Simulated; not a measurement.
## A run on HfS$_{3}$ that went wrong

The input below was meant for crystalline HfS$_{3}$, with PBE, plane waves and PAW.

```yaml
crystal:
  lattice:
    - [5.1340115123, 0.0, 0.0]
    - [0.0, 3.59888445, 0.0]
    - [-1.205881944, 0.0, 9.0894540011]
  atoms:
    - { symbol: Hf, position: [0.28558485, 0.75, 0.65135954] }
    - { symbol: Hf, position: [0.71441515, 0.25, 0.34864046] }
    - { symbol: S, position: [0.87572904, 0.75, 0.17818478] }
    - { symbol: S, position: [0.12427096, 0.25, 0.82181522] }
    - { symbol: S, position: [0.23770236, 0.25, 0.44809899] }
    - { symbol: S, position: [0.76229764, 0.75, 0.55190101] }
    - { symbol: S, position: [0.52715722, 0.25, 0.82195145] }
    - { symbol: S, position: [0.47284278, 0.75, 0.17804855] }
basis:
  ecutwfc: 420
kpoints:
  mp_grid: { grid: [6, 8, 4] }
hamiltonian:
  xc: scan2
scf:
  occupations: { method: gaussian, width: 0.02 }
output:
  forces: true
  stress: true
  eigenvalues: true
```

Command:

```bash
dft run input.yaml --threads 2 --pin off --max-ram 5120MiB --backend cpu --events-out ev --progress --plain --runs-dir out
```

The program printed:

```text
Error: YAML parse error: error: line 20 column 7: hamiltonian.xc: unknown variant `scan2`, expected one of `lda`, `lda-pw`, `pw92`, `pbe`, `pbesol`, `rpbe`, `revpbe`, `blyp`, `pbe0`, `revpbe0`, `b3lyp`, `b3lyp5`, `hse06`, `wpbeh`, `hiss`, `lc_wpbe`, `cam_b3lyp`, `hf`, `r2scan`, `r2scanh`, `r2scan0`, `r2scan50`
  --> <input>:20:7
   |
18 |   mp_grid: { grid: [6, 8, 4] }
19 | hamiltonian:
20 |   xc: scan2
   |       ^ hamiltonian.xc: unknown variant `scan2`, expected one of `lda`, `lda-pw`, `pw92`, `pbe`, `pbesol`, `rpbe`, `revpbe`, `blyp`, `pbe0`, `revpbe0`, `b3lyp`, `b3lyp5`, `hse06`, `wpbeh`, `hiss`, `lc_wpbe`, `cam_b3lyp`, `hf`, `r2scan`, `r2scanh`, `r2scan0`, `r2scan50`
21 | scf:
22 |   occupations: { method: gaussian, width: 0.02 }
   |
```

Problem. Why did this happen?

Solution. The fault is a functional's name that the program doesn't know. The name isn't in the program's list. The cure is a listed name.

The change to the input:

```diff
 hamiltonian:
-  xc: scan2
+  xc: pbe
```

The mended run converges, with a gap on the mesh of 1.11 eV, a pressure of 2.15 GPa.

The mended run took 24 s on 2 threads of Intel(R) Xeon(R) Processor @ 2.70GHz, with other jobs on the host, peak memory 0.73 GiB.